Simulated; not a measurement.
What moves the field gradients of KLiB2H8?

Cell of run 1: a computed structure from the Materials Project (it need not be an observed phase), taken as it stands.

Space group Pnma (No. 62); a = 7.8974, b = 4.4054, c = 14.0926 Å.

| site | Wyckoff | site symmetry | x | y | z |
| --- | --- | --- | --- | --- | --- |
| K | 4c | .m. | 0.3402 | 0.2500 | 0.1292 |
| Li | 4c | .m. | 0.1883 | 0.2500 | 0.8624 |
| B9 | 4c | .m. | 0.2460 | 0.2500 | 0.4531 |
| B13 | 4c | .m. | 0.9294 | 0.2500 | 0.7624 |
| H17 | 8d | 1 | 0.3344 | 0.4739 | 0.4696 |
| H25 | 4c | .m. | 0.1974 | 0.2500 | 0.3708 |
| H29 | 4c | .m. | 0.1228 | 0.2500 | 0.5066 |
| H33 | 8d | 1 | 0.9901 | 0.4803 | 0.7977 |
| H41 | 4c | .m. | 0.7766 | 0.2500 | 0.7766 |
| H45 | 4c | .m. | 0.9550 | 0.2500 | 0.6763 |

One atom of each set is listed.

All runs are DFT with the program (plane waves and PAW, scalar-relativistic unless spin–orbit coupling is named, Γ-centred meshes, Fermi–Dirac smearing where given) in this cell.

Run 1: PBE, atoms as given; 420 eV, 4×6×2 k-points, smearing 0.02 eV.
Run 2: r2SCAN, atoms as given; 500 eV, 4×6×2 k-points, smearing 0.02 eV.
Run 3: PBE, gradients read without the response of the cores, atoms as given; 420 eV, 4×6×2 k-points, smearing 0.02 eV.

```json
{"run": "1", "K V_zz (η)": "-0.30 (0.82)", "B9 V_zz (η)": "-0.15 (1.00)", "B13 V_zz (η)": "-0.14 (0.35)", "H17 V_zz (η)": "1.73 (0.11)"}
{"run": "2", "K V_zz (η)": "-0.36 (0.72)", "B9 V_zz (η)": "-0.13 (0.91)", "B13 V_zz (η)": "-0.14 (0.24)", "H17 V_zz (η)": "1.73 (0.12)"}
{"run": "3", "K V_zz (η)": "?", "B9 V_zz (η)": "?", "B13 V_zz (η)": "?", "H17 V_zz (η)": "?"}
```

V_zz in 10²¹ V/m²; 4 of the 10 sets of like atoms are followed.

Q: Estimate the row of run 3.

A: K: -0.30 (0.77); B9: 0.15 (0.98); B13: -0.15 (0.38); H17: 1.73 (0.11). It lies nearest to run 1, from whose tensors on these sites it differs by 0.01 at most (largest principal value of the difference). Taken one at a time, the functional (r2SCAN with its higher cutoff) moves the tensors on these sites by up to 0.06 (largest principal value of the change, on K), the response of the cores by 0.01. On some sites the largest principal value moves to another axis from run to run, and the sign of V_zz can flip with it. On B9 η is near 1, so the change of sign is little more than a relabelling of axes.

The lattice is static: at room temperature BH₄ may turn and average the couplings of its hydrogen.

Time and hardware: 3 timed runs behind this (inputs of 48 atoms) needed 64 s to 1.9 min of wall time each, on one thread of AMD EPYC 9R14 (Zen 4). Launch command: `dft run input.yaml --threads 1 --pin off --max-ram 2560MiB --backend cpu --events-out ev --progress --plain --runs-dir out`. The hosts were shared, so the times are rough. The program was a development build.
